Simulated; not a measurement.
CHF3 on the (100) surface of Si, space group Fd-3m (No. 227), its top face paired into buckled dimers, its bottom face closed with Cl (top face towards +c; held atoms: 1, 2, 3, 4, 5, 6, 7, 8), one molecule per 58.8 Å². Starting structure (random tilt, lowest atom F over a bridge Si-Si site; the molecule's atoms stand last):

```yaml
crystal:
  lattice:
    - [7.66719, 0.00000, 0.00000]
    - [0.00000, 7.66719, 0.00000]
    - [0.00000, 0.00000, 28.89780]
  atoms:
    - { symbol: Si, position: [0.40651, 0.25000, 0.34352] }
    - { symbol: Si, position: [0.40651, 0.75000, 0.34352] }
    - { symbol: Si, position: [0.09349, 0.25000, 0.34352] }
    - { symbol: Si, position: [0.09349, 0.75000, 0.34352] }
    - { symbol: Si, position: [0.50000, 0.50000, 0.39042] }
    - { symbol: Si, position: [0.50000, 0.00000, 0.39042] }
    - { symbol: Si, position: [0.00000, 0.50000, 0.39042] }
    - { symbol: Si, position: [0.00000, 0.00000, 0.39042] }
    - { symbol: Si, position: [0.74964, 0.50000, 0.43336] }
    - { symbol: Si, position: [0.74964, 0.00000, 0.43336] }
    - { symbol: Si, position: [0.25069, 0.50000, 0.44088] }
    - { symbol: Si, position: [0.25069, 0.00000, 0.44088] }
    - { symbol: Si, position: [0.75815, 0.75000, 0.47901] }
    - { symbol: Si, position: [0.75815, 0.25000, 0.47901] }
    - { symbol: Si, position: [0.24698, 0.75000, 0.48882] }
    - { symbol: Si, position: [0.24698, 0.25000, 0.48882] }
    - { symbol: Si, position: [0.98740, 0.75000, 0.53269] }
    - { symbol: Si, position: [0.98740, 0.25000, 0.53269] }
    - { symbol: Si, position: [0.51143, 0.75000, 0.53105] }
    - { symbol: Si, position: [0.51143, 0.25000, 0.53105] }
    - { symbol: Si, position: [0.93672, 0.00000, 0.57897] }
    - { symbol: Si, position: [0.93672, 0.50000, 0.57897] }
    - { symbol: Si, position: [0.64858, 0.00000, 0.55799] }
    - { symbol: Si, position: [0.64858, 0.50000, 0.55799] }
    - { symbol: Cl, position: [0.50295, 0.25000, 0.27686] }
    - { symbol: Cl, position: [0.50295, 0.75000, 0.27686] }
    - { symbol: Cl, position: [0.99770, 0.25000, 0.27679] }
    - { symbol: Cl, position: [0.99770, 0.75000, 0.27679] }
    - { symbol: F, position: [0.01917, 0.48721, 0.69374] }
    - { symbol: C, position: [0.84226, 0.51791, 0.68974] }
    - { symbol: F, position: [0.79265, 0.50000, 0.64403] }
    - { symbol: F, position: [0.80533, 0.68513, 0.70461] }
    - { symbol: H, position: [0.76968, 0.42269, 0.71130] }
```

These are results of an electronic-structure code, DFT PBE+D3(BJ), scalar-relativistic, plane waves, PAW, not measurements. Cutoff 420 eV; k points 2×2×1 on the computed 33-atom cell (Γ-centred); Gaussian smearing, width 0.05 eV; no spin polarisation. A dipole correction removes the field between periodic images along c.

E_ads is per molecule, from the clean relaxed slab and the free relaxed molecule; negative means bound; no zero-point or thermal terms, forces under 0.04 eV/Å, and the free molecule is spin-polarised where open-shell. Heights count from the highest slab atom.

Task: What does it relax to?

Result: E_ads = -0.09 eV; the molecule stays whole. Final structure after 30 steps:

```yaml
crystal:
  lattice:
    - [7.66719, 0.00000, 0.00000]
    - [0.00000, 7.66719, 0.00000]
    - [0.00000, 0.00000, 28.89780]
  atoms:
    - { symbol: Si, position: [0.40651, 0.25000, 0.34352] }
    - { symbol: Si, position: [0.40651, 0.75000, 0.34352] }
    - { symbol: Si, position: [0.09349, 0.25000, 0.34352] }
    - { symbol: Si, position: [0.09349, 0.75000, 0.34352] }
    - { symbol: Si, position: [0.50000, 0.50000, 0.39042] }
    - { symbol: Si, position: [0.50000, 0.00000, 0.39042] }
    - { symbol: Si, position: [0.00000, 0.50000, 0.39042] }
    - { symbol: Si, position: [0.00000, 0.00000, 0.39042] }
    - { symbol: Si, position: [0.74968, 0.49985, 0.43335] }
    - { symbol: Si, position: [0.74963, 0.99971, 0.43337] }
    - { symbol: Si, position: [0.25072, 0.49989, 0.44091] }
    - { symbol: Si, position: [0.25078, 0.99981, 0.44089] }
    - { symbol: Si, position: [0.75930, 0.74980, 0.47904] }
    - { symbol: Si, position: [0.75886, 0.24975, 0.47900] }
    - { symbol: Si, position: [0.24771, 0.74989, 0.48889] }
    - { symbol: Si, position: [0.24767, 0.24976, 0.48885] }
    - { symbol: Si, position: [0.98831, 0.74919, 0.53287] }
    - { symbol: Si, position: [0.98806, 0.25027, 0.53268] }
    - { symbol: Si, position: [0.51243, 0.74968, 0.53099] }
    - { symbol: Si, position: [0.51221, 0.25015, 0.53105] }
    - { symbol: Si, position: [0.93696, 0.99995, 0.57888] }
    - { symbol: Si, position: [0.93784, 0.49942, 0.57929] }
    - { symbol: Si, position: [0.64893, 0.99987, 0.55795] }
    - { symbol: Si, position: [0.64947, 0.49998, 0.55820] }
    - { symbol: Cl, position: [0.50301, 0.24996, 0.27687] }
    - { symbol: Cl, position: [0.50294, 0.74982, 0.27685] }
    - { symbol: Cl, position: [0.99758, 0.24992, 0.27680] }
    - { symbol: Cl, position: [0.99752, 0.74989, 0.27681] }
    - { symbol: F, position: [0.80113, 0.54053, 0.70629] }
    - { symbol: C, position: [0.63298, 0.49527, 0.71242] }
    - { symbol: F, position: [0.54085, 0.54796, 0.67490] }
    - { symbol: F, position: [0.57080, 0.58052, 0.74982] }
    - { symbol: H, position: [0.62042, 0.35347, 0.71700] }
```

Each end is the local minimum that its start leads to.

An atom lies near a switch of its D3 coefficient C6 between reference coordination numbers, so the dispersion energy changes steeply there and can make or shift the minimum.

Wall time of the runs, where recorded: PBE+D3(BJ) cell relaxation (2 atoms), 4.2 s on 2 threads; PBE+D3(BJ) single point (3 runs, 5 to 33 atoms), 6.7 to 22 s each on 4 threads; PBE+D3(BJ) relaxation (3 runs, 28 to 33 atoms), 47 s to 11 min each on 4 threads. They ran on various AMD EPYC and Intel Xeon processors. Launch command of the longest: `dft run input.yaml --threads 4 --pin off --max-ram 10240MiB --backend cpu --events-out ev --progress --plain --runs-dir out`. The times give a sense of scale, and aren't a controlled comparison. The hosts were shared, and the program was a development build.
